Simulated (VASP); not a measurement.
# ZrB (Fm-3m) in VASP: notebook

The runs below take ZrB through equation of state, with PBEsol.

Program: VASP 6.6.1. These are calculated values, not measurements. Logs are shortened: lines on timing, memory, paths and dates and some standing lists are left out, and cuts for length are marked.

### Step 1. Starting point

It takes space group Fm-3m (No. 225, cubic). The conventional cell has a = 4.865 Å, b = 4.865 Å, c = 4.865 Å, α = 90.00°, β = 90.00°, γ = 90.00°. Around Zr (site symmetry m-3m) lie 6 B at 2.43 Å. B (site symmetry m-3m) has 6 Zr at 2.43 Å as nearest neighbours.

### Step 2. Equation of state, PBEsol, 13.81 Å³/atom (a relaxed cell with its volume scaled by 0.96)

Contents of INCAR:

```
SYSTEM = ZrB
  PREC = Accurate
  ENCUT = 520
  EDIFF = 1E-6
  ISMEAR = -1
  SIGMA = 0.05
  LREAL = .FALSE.
  LASPH = .TRUE.
  NELM = 60
  ALGO = Normal
  ISIF = 2
  LWAVE = .FALSE.
  LCHARG = .FALSE.
  GGA = PS
```

Contents of KPOINTS:

```
regular mesh
0
G
  8 8 8
  0 0 0
```

Contents of POSCAR:

```
ZrB                                     
1.0
    0.0000000000      2.3994482476      2.3994482476
    2.3994482476     -0.0000000000      2.3994482476
    2.3994482476      2.3994482476      0.0000000000
  Zr              B             
     1     1
Direct
     0.0000000000000000    0.0000000000000000    0.0000000000000000
     0.5000000000000000    0.5000000000000000    0.5000000000000000
```

Potentials or basis: VASP PAW PBE potentials, release 64 (Zr_sv, B).

Started as:

```bash
$ cat potpaw_PBE.64/Zr_sv/POTCAR potpaw_PBE.64/B/POTCAR > POTCAR
$ mpirun -np 1 vasp_std > vasp.out
```

OUTCAR:

```text
SYSTEM = ZrB
   PREC = Accurate
   ENCUT = 520
   EDIFF = 1E-6
   ISMEAR = -1
   LREAL = .FALSE.
   LASPH = .TRUE.
   NELM = 60
   ISIF = 2
   GGA = PS

 ion  position               nearest neighbor table
   1  0.000  0.000  0.000-   2 2.40   2 2.40   2 2.40   2 2.40   2 2.40   2 2.40
   2  0.500  0.500  0.500-   1 2.40   1 2.40   1 2.40   1 2.40   1 2.40   1 2.40

  LATTYP: Found a face centered cubic cell.
 ALAT       =     4.7988964952

  Lattice vectors:

 A1 = (   0.0000000000,   2.3994482476,   2.3994482476)
 A2 = (   2.3994482476,   0.0000000000,   2.3994482476)
 A3 = (   2.3994482476,   2.3994482476,   0.0000000000)

Analysis of symmetry for initial positions (statically):
=====================================================================
 Subroutine PRICEL returns:
 Original cell was already a primitive cell.

 Routine SETGRP: Setting up the symmetry group for a
 face centered cubic supercell.

 Subroutine GETGRP returns: Found 48 space group operations
 (whereof 48 operations were pure point group operations)
 out of a pool of 48 trial point group operations.

The static configuration has the point symmetry O_h .

Analysis of symmetry for dynamics (positions and initial velocities):
=====================================================================
 Subroutine PRICEL returns:
 Original cell was already a primitive cell.

 Routine SETGRP: Setting up the symmetry group for a
 face centered cubic supercell.

 Subroutine GETGRP returns: Found 48 space group operations
 (whereof 48 operations were pure point group operations)
 out of a pool of 48 trial point group operations.

The dynamic configuration has the point symmetry O_h .

 Subroutine INISYM returns: Found 48 space group operations
 (whereof 48 operations are pure point group operations),
 and found     1 'primitive' translations

----------------------------------------------------------------------------------------

                                     Primitive cell

  volume of cell :      27.6289

  direct lattice vectors                    reciprocal lattice vectors
     0.000000000  2.399448248  2.399448248    -0.208381240  0.208381240  0.208381240
     2.399448248  0.000000000  2.399448248     0.208381240 -0.208381240  0.208381240
     2.399448248  2.399448248  0.000000000     0.208381240  0.208381240 -0.208381240

  length of vectors
     3.393332254  3.393332254  3.393332254     0.360926894  0.360926894  0.360926894

  position of ions in fractional coordinates (direct lattice)
     0.000000000  0.000000000  0.000000000
     0.500000000  0.500000000  0.500000000

  ion indices of the primitive-cell ions
   primitive index   ion index
                 1           1
                 2           2

----------------------------------------------------------------------------------------

 KPOINTS: regular mesh

Automatic generation of k-mesh.
 Grid dimensions read from file:
 generate k-points for:    8    8    8

 Generating k-lattice:

  Cartesian coordinates                     Fractional coordinates (reciprocal lattice)
    -0.026047655  0.026047655  0.026047655     0.125000000  0.000000000  0.000000000
     0.026047655 -0.026047655  0.026047655     0.000000000  0.125000000  0.000000000
     0.026047655  0.026047655 -0.026047655     0.000000000  0.000000000  0.125000000

  Length of vectors
     0.045115862  0.045115862  0.045115862

  Shift w.r.t. Gamma in fractional coordinates (k-lattice)
     0.000000000  0.000000000  0.000000000

 Subroutine IBZKPT returns following result:
 ===========================================

 Found     29 irreducible k-points:

 Following reciprocal coordinates:
            Coordinates               Weight
  0.000000  0.000000  0.000000      1.000000
  0.125000  0.000000  0.000000      8.000000
  0.250000  0.000000  0.000000      8.000000
  0.375000  0.000000  0.000000      8.000000
  0.500000  0.000000  0.000000      4.000000
  0.125000  0.125000  0.000000      6.000000
[... 16 lines left out ...]
  0.500000  0.250000  0.125000     48.000000
 -0.375000  0.250000  0.125000     24.000000
 [... further k-points ...]
   k-points           NKPTS =     29   k-points in BZ     NKDIM =     29   number of bands    NBANDS=     11
   number of dos      NEDOS =    301   number of ions     NIONS =      2
   total plane-waves  NPLWV =  21952
   dimension x,y,z NGX =    28 NGY =   28 NGZ =   28
   dimension x,y,z NGXF=    56 NGYF=   56 NGZF=   56
   ions per type =               1   1
   NGX,Y,Z   is equivalent  to a cutoff of  13.72, 13.72, 13.72 a.u.
   NGXF,Y,Z  is equivalent  to a cutoff of  27.44, 27.44, 27.44 a.u.
 SYSTEM =  ZrB
   PREC   = accura    normal or accurate (medium, high low for compatibility)
   ISTART =      0    job   : 0-new  1-cont  2-samecut
   ICHARG =      2    charge: 1-file 2-atom 10-const
   ISPIN  =      1    spin polarized calculation?
   LNONCOLLINEAR =      F non collinear calculations
   LSORBIT =      F    spin-orbit coupling
   LASPH  =      T    aspherical Exc in radial PAW
   ENCUT  =  520.0 eV  38.22 Ry    6.18 a.u.   6.31  6.31  6.31*2*pi/ulx,y,z
   NELM   =     60;   NELMIN=  2; NELMDL= -5     # of ELM steps
   EDIFF  = 0.1E-05   stopping-criterion for ELM
   LREAL  =      F    real-space projection
   EDIFFG = 0.1E-04   stopping-criterion for IOM
   NSW    =      0    number of steps for IOM
   IBRION =     -1    ionic relax: 0-MD 1-quasi-New 2-CG
   NFREE  =      0    steps in history (QN), initial steepest desc. (CG)
   ISIF   =      2    stress and relaxation
   ISYM   =      2    0-nonsym 1-usesym 2-fastsym
   POTIM  = 0.5000    time-step for ionic-motion
   TEBEG  =    0.0;   TEEND  =   0.0 temperature during run
   PSTRESS=    0.0 pullay stress
   NELECT =      15.0000    total number of electrons
   NUPDOWN=      -1.0000    fix difference up-down
   EMIN   =  10.00;   EMAX   =-10.00  energy-range for DOS
   EFERMI =   0.00;   METHOD = LEGACY
   ISMEAR =    -1;   SIGMA  =   0.05  broadening in eV -4-tet -1-fermi 0-gaus
   EFERMI_NEDOS =   21; number of points for ismear=-14 and -15
   IALGO  =     38    algorithm
   IMIX   =      4    mixing-type and parameters
     AMIX     =   0.40;   BMIX     =  1.00
     AMIX_MAG =   1.60;   BMIX_MAG =  1.00
  volume/ion in A,a.u.               =      13.81        93.22
  Fermi-wavevector in a.u.,A,eV,Ry     =   1.335520  2.523768 24.267552  1.783615
  Thomas-Fermi vector in A             =   2.464218
   LORBIT       =      0    0 simple, 1 ext, 2 COOP (PROOUT), +10 PAW based schemes
   GGA     = PS    functional components
   LHFCALC =     F    Hartree Fock is set to
   AEXX    =    0.0000 exact exchange contribution
   IVDW    =     0    specifies the selected vdW correction
   LEPSILON=     F    determine dielectric tensor
   LRPA    =     F    only Hartree local field effects (RPA)
 non-spin polarized calculation
  energy-cutoff  :      520.00
  volume of cell :       27.63
 maximum number of plane-waves:       754
 NGX is ok and might be reduce to    28
   NGX = 13   NGY = 13   NGZ = 13

 number of electron      15.0000000 magnetization

 Free energy of the ion-electron system (eV)
  ---------------------------------------------------
  ext. energy  EPLUGINS =         0.00000000
  ---------------------------------------------------
  free energy    TOTEN  =       -16.89208872 eV

  energy without entropy =      -16.88088493  energy(sigma->0) =      -16.88648683

 E-fermi :   7.9895     XC(G=0): -11.8851

 val. band max:        7.9492373989   @ k =   0.5000   0.2500   0.0000
 cond. band min:       8.0383947492   @ k =   0.2500   0.1250   0.0000
 fundamental gap:      0.0891573502
 Fermi energy:         7.9894726307

 k-point     1 :       0.0000    0.0000    0.0000
  band No.  band energies     occupation
      1     -39.1118      2.00000
      2     -16.9420      2.00000
      3     -16.9420      2.00000
      4     -16.9420      2.00000
      5      -0.1915      2.00000
      6       9.7505      0.00000
      7       9.7505      0.00000
      8       9.7505      0.00000
      9      11.3238      0.00000
     10      11.3281      0.00000
     11      11.5842      0.00000

 k-point     2 :       0.1250    0.0000    0.0000
  band No.  band energies     occupation
      1     -39.1003      2.00000
      2     -17.0494      2.00000
      3     -16.9526      2.00000
      4     -16.9526      2.00000
      5       0.1826      2.00000
      6       8.7449      0.00000
      7       9.2265      0.00000
      8       9.2265      0.00000
      9      10.4007      0.00000
     10      10.4007      0.00000
     11      11.9950      0.00000

 k-point     3 :       0.2500    0.0000    0.0000
  band No.  band energies     occupation
      1     -39.0723      2.00000
      2     -17.3000      2.00000
      3     -16.9779      2.00000
      4     -16.9779      2.00000
      5       1.1889      2.00000
      6       7.0918      2.00000
      7       7.8824      1.78977
      8       7.8824      1.78977
      9      11.2377      0.00000
     10      11.2377      0.00000
     11      12.5053      0.00000

 k-point     4 :       0.3750    0.0000    0.0000
  band No.  band energies     occupation
      1     -39.0441      2.00000
      2     -17.5397      2.00000
      3     -17.0029      2.00000
      4     -17.0029      2.00000
      5       2.5514      2.00000
      6       5.5018      2.00000
      7       7.0093      2.00000
      8       7.0093      2.00000
      9      12.4596      0.00000
     10      12.4596      0.00000
     11      13.3727      0.00000

 k-point     5 :       0.5000    0.0000    0.0000
  band No.  band energies     occupation
      1     -39.0323      2.00000
      2     -17.6361      2.00000
      3     -17.0133      2.00000
      4     -17.0133      2.00000
      5       3.9800      2.00000
      6       4.0458      2.00000
      7       6.7132      2.00000
      8       6.7132      2.00000
      9      13.1470      0.00000
     10      13.1470      0.00000
     11      14.5489      0.00000
[... 211 lines left out ...]
 k-point    21 :       0.5000    0.5000    0.0000
  band No.  band energies     occupation
      1     -39.0056      2.00000
      2     -17.5670      2.00000
      3     -17.1847      2.00000
      4     -17.1847      2.00000
      5       1.7460      2.00000
      6       7.0181      2.00000
      7       7.3516      1.99999
      8      10.2226      0.00000
      9      10.2226      0.00000
     10      12.8911      0.00000
     11      14.1591      0.00000

 k-point    22 :       0.3750    0.2500    0.1250
  band No.  band energies     occupation
      1     -39.0512      2.00000
      2     -17.3505      2.00000
      3     -17.1111      2.00000
      4     -17.0173      2.00000
      5       1.8081      2.00000
      6       6.2039      2.00000
      7       7.5125      1.99986
      8       8.0485      0.47010
      9      10.4525      0.00000
     10      12.8054      0.00000
     11      13.9885      0.00000

 k-point    23 :       0.5000    0.2500    0.1250
  band No.  band energies     occupation
      1     -39.0284      2.00000
      2     -17.4798      2.00000
      3     -17.1805      2.00000
      4     -17.0532      2.00000
      5       2.7198      2.00000
      6       5.4622      2.00000
      7       7.0376      2.00000
      8       7.4764      1.99993
      9      11.4195      0.00000
     10      13.4386      0.00000
     11      14.1900      0.00000

 k-point    24 :      -0.3750    0.2500    0.1250
  band No.  band energies     occupation
      1     -39.0190      2.00000
      2     -17.5359      2.00000
      3     -17.1993      2.00000
      4     -17.0745      2.00000
      5       3.2129      2.00000
      6       5.0311      2.00000
      7       6.9618      2.00000
      8       7.2761      2.00000
      9      12.5666      0.00000
     10      12.6446      0.00000
     11      14.1491      0.00000

 [... further k-points ...]

------------------------ aborting loop because EDIFF is reached ----------------------------------------

  FORCE on cell =-STRESS in cart. coord.  units (eV):
  Direction    XX          YY          ZZ          XY          YZ          ZX
  --------------------------------------------------------------------------------------
  -------------------------------------------------------------------------------------
  Total        1.3044836      1.3044836      1.3044836      0.0000000      0.0000000      0.0000000
  in kB       75.6458419     75.6458419     75.6458419      0.0000000      0.0000000      0.0000000
  external PRESSURE =      75.6458419 kB  Pullay stress =       0.0000000 kB

 VOLUME and BASIS-vectors are now :
 -----------------------------------------------------------------------------
  energy-cutoff  :      520.00
  volume of cell :       27.63
      direct lattice vectors                 reciprocal lattice vectors
     0.000000000  2.399448248  2.399448248    -0.208381240  0.208381240  0.208381240
     2.399448248  0.000000000  2.399448248     0.208381240 -0.208381240  0.208381240
     2.399448248  2.399448248  0.000000000     0.208381240  0.208381240 -0.208381240

 POSITION                                       TOTAL-FORCE (eV/Angst)
 -----------------------------------------------------------------------------------
      0.00000      0.00000      0.00000         0.000000      0.000000      0.000000
      2.39945      2.39945      2.39945         0.000000      0.000000      0.000000
 -----------------------------------------------------------------------------------
    total drift:                               -0.000000      0.000000      0.000000

  FREE ENERGIE OF THE ION-ELECTRON SYSTEM (eV)
  ---------------------------------------------------
  free  energy   TOTEN  =       -16.8920887202 eV

  energy  without entropy=      -16.8808849307  energy(sigma->0) =      -16.88648683
```

It took 11 s on 1 thread of Intel Xeon Platinum 8259CL at 2.50GHz (Skylake/Cascade Lake), shared host; peak memory 0.15 GiB.

What came out:

- Free energy: -16.8921 eV
- Pressure: 7.6 GPa
- Band gap on the k mesh: none (metal or under the smearing width)

Caveat: the PAW data sets were made with another functional, which shifts forces and pressure a little.

### Step 3. Equation of state, PBEsol, 14.10 Å³/atom (a relaxed cell with its volume scaled by 0.98)

INCAR is that of step 2.

KPOINTS is that of step 2.

Contents of POSCAR:

```
ZrB                                     
1.0
    0.0000000000      2.4159966894      2.4159966894
    2.4159966894     -0.0000000000      2.4159966894
    2.4159966894      2.4159966894      0.0000000000
  Zr              B             
     1     1
Direct
     0.0000000000000000    0.0000000000000000    0.0000000000000000
     0.5000000000000000    0.5000000000000000    0.5000000000000000
```

Potentials or basis: VASP PAW PBE potentials, release 64 (Zr_sv, B).

Started as:

```bash
$ cat potpaw_PBE.64/Zr_sv/POTCAR potpaw_PBE.64/B/POTCAR > POTCAR
$ mpirun -np 1 vasp_std > vasp.out
```

Wall time 11 s (1 thread of Intel Xeon Platinum 8259CL at 2.50GHz (Skylake/Cascade Lake), shared host); peak memory 0.16 GiB.

The run converged. Its results:

```yaml
Free_energy: -16.9125 eV
Pressure: 3.6 GPa
Band_gap_on_the_k_mesh: none (metal or under the smearing width)
```

Caveat: the PAW data sets were made with another functional, which shifts forces and pressure a little.

### Step 4. Equation of state, PBEsol, 14.39 Å³/atom

INCAR is that of step 3.

KPOINTS is that of step 3.

Contents of POSCAR:

```
ZrB                                     
1.0
    0.0000000000      2.4323214866      2.4323214866
    2.4323214866     -0.0000000000      2.4323214866
    2.4323214866      2.4323214866      0.0000000000
  Zr              B             
     1     1
Direct
     0.0000000000000000    0.0000000000000000    0.0000000000000000
     0.5000000000000000    0.5000000000000000    0.5000000000000000
```

Started as:

```bash
$ cat potpaw_PBE.64/Zr_sv/POTCAR potpaw_PBE.64/B/POTCAR > POTCAR
$ mpirun -np 1 vasp_std > vasp.out
```

Wall time 9.5 s (1 thread of Intel Xeon Platinum 8259CL at 2.50GHz (Skylake/Cascade Lake), shared host); peak memory 0.16 GiB.

The run converged. Its results:

```yaml
Free_energy: -16.9194 eV
Pressure: 0.0 GPa
Band_gap_on_the_k_mesh: none (metal or under the smearing width)
```

Caveat: the PAW data sets were made with another functional, which shifts forces and pressure a little.

### Step 5. Equation of state, PBEsol, 14.68 Å³/atom (a relaxed cell with its volume scaled by 1.02)

INCAR is that of step 4.

KPOINTS is that of step 4.

Contents of POSCAR:

```
ZrB                                     
1.0
    0.0000000000      2.4484300454      2.4484300454
    2.4484300454     -0.0000000000      2.4484300454
    2.4484300454      2.4484300454      0.0000000000
  Zr              B             
     1     1
Direct
     0.0000000000000000    0.0000000000000000    0.0000000000000000
     0.5000000000000000    0.5000000000000000    0.5000000000000000
```

Started as:

```bash
$ cat potpaw_PBE.64/Zr_sv/POTCAR potpaw_PBE.64/B/POTCAR > POTCAR
$ mpirun -np 1 vasp_std > vasp.out
```

Wall time 12 s (1 thread of Intel Xeon Platinum 8259CL at 2.50GHz (Skylake/Cascade Lake), shared host); peak memory 0.16 GiB.

It converged, with:

| Item | Value |
| --- | --- |
| Free energy | -16.9141 eV |
| Pressure | -3.2 GPa |
| Band gap on the k mesh | none (metal or under the smearing width) |

Caveat: the PAW data sets were made with another functional, which shifts forces and pressure a little.

### Step 6. Equation of state, PBEsol, 14.97 Å³/atom (a relaxed cell with its volume scaled by 1.04)

INCAR is that of step 5.

KPOINTS is that of step 5.

Contents of POSCAR:

```
ZrB                                     
1.0
    0.0000000000      2.4643293873      2.4643293873
    2.4643293873     -0.0000000000      2.4643293873
    2.4643293873      2.4643293873      0.0000000000
  Zr              B             
     1     1
Direct
     0.0000000000000000    0.0000000000000000    0.0000000000000000
     0.5000000000000000    0.5000000000000000    0.5000000000000000
```

Potentials or basis: VASP PAW PBE potentials, release 64 (Zr_sv, B).

Started as:

```bash
$ cat potpaw_PBE.64/Zr_sv/POTCAR potpaw_PBE.64/B/POTCAR > POTCAR
$ mpirun -np 1 vasp_std > vasp.out
```

Wall time 13 s (1 thread of Intel Xeon Platinum 8259CL at 2.50GHz (Skylake/Cascade Lake), shared host); peak memory 0.16 GiB.

Results (log left out):

```yaml
Free_energy: -16.8976 eV
Pressure: -6.1 GPa
Band_gap_on_the_k_mesh: none (metal or under the smearing width)
```

Caveat: the PAW data sets were made with another functional, which shifts forces and pressure a little.

### Step 7. Equation of state, PBEsol

No new run: the results of the series are fitted here.

Results:

* Equilibrium volume: 14.40 Å³/atom
* Bulk modulus: 169 GPa
* Pressure derivative of the bulk modulus: 3.8 (rough: it moves with the points fitted)

Energy against volume, from the lowest point:
| volume (Å³/atom) | energy (meV/atom) |
| --- | --- |
| 13.814 | 13.65 |
| 14.102 | 3.46 |
| 14.390 | 0.00 |
| 14.678 | 2.66 |
| 14.966 | 10.88 |

Caveat: the PAW data sets were made with another functional, which shifts forces and pressure a little.

### Step 8. The reference run

An earlier run on the cell as given: functional PBEsol; potentials or basis VASP PAW PBE potentials, release 64 (Zr_sv, B); cutoff 520 eV; k mesh 10 × 10 × 10; occupations fermi-dirac, width 0.05 eV; no spin polarisation.

* Pressure: 29.5 GPa
* Band gap on the k mesh: none (metal or under the smearing width)
